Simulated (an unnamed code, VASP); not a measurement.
**Fe in VASP and in the unnamed code**

```
Fe
1.0
     2.42602    0.00000    0.00000
    -1.21301    2.10099    0.00000
     0.00000    0.00000    3.82909
Fe
2
Direct
  0.33333 0.66667 0.25000
  0.66667 0.33333 0.75000
```

Change from the starting cell: volume scaled by 0.99, crystal datasets.

Alike in both runs: task electric field gradients; functional PBE; k mesh 17 × 17 × 10; occupations fermi-dirac, width 0.08 eV; no spin polarisation.

|  | VASP | unnamed code |
| --- | --- | --- |
| version | VASP 6.6.1 | unnamed code |
| potentials or method | VASP PAW PBE potentials, release 64 (Fe), cutoff 520 eV | all-electron PAW with datasets made for the crystal, scalar-relativistic |

|  | VASP | unnamed code | unnamed code less VASP |
| --- | --- | --- | --- |
| pressure (GPa) | 13.6 | 14.3 | +0.72 |
| largest component of the traceless stress (GPa) | 0.86 | 0.99 | +0.127 |
| Vzz of the field gradient on the site that differs most (V/Å²) | -8.0 | -4.4 | +3.61 |

The unnamed code ran all-electron here, so the differences hold the error of VASP's frozen core and of both bases. The unnamed code warned: «printed_levels_off».

Caveats: the run has no spin polarisation. Spin polarisation is off, so any magnetic state and its effect on volume and gap are missing.

Run times:

- unnamed code: 34 s of wall time on 1 thread of an Arm Neoverse V1, started by `dft run input.yaml --threads 1 --pin off --max-ram 3072MiB --backend cpu --events-out ev --progress --plain --runs-dir out`.

Each time is that of a single run on a shared host, so it is rough. A run may also have computed things that aren't shown. The unnamed code was a development build.
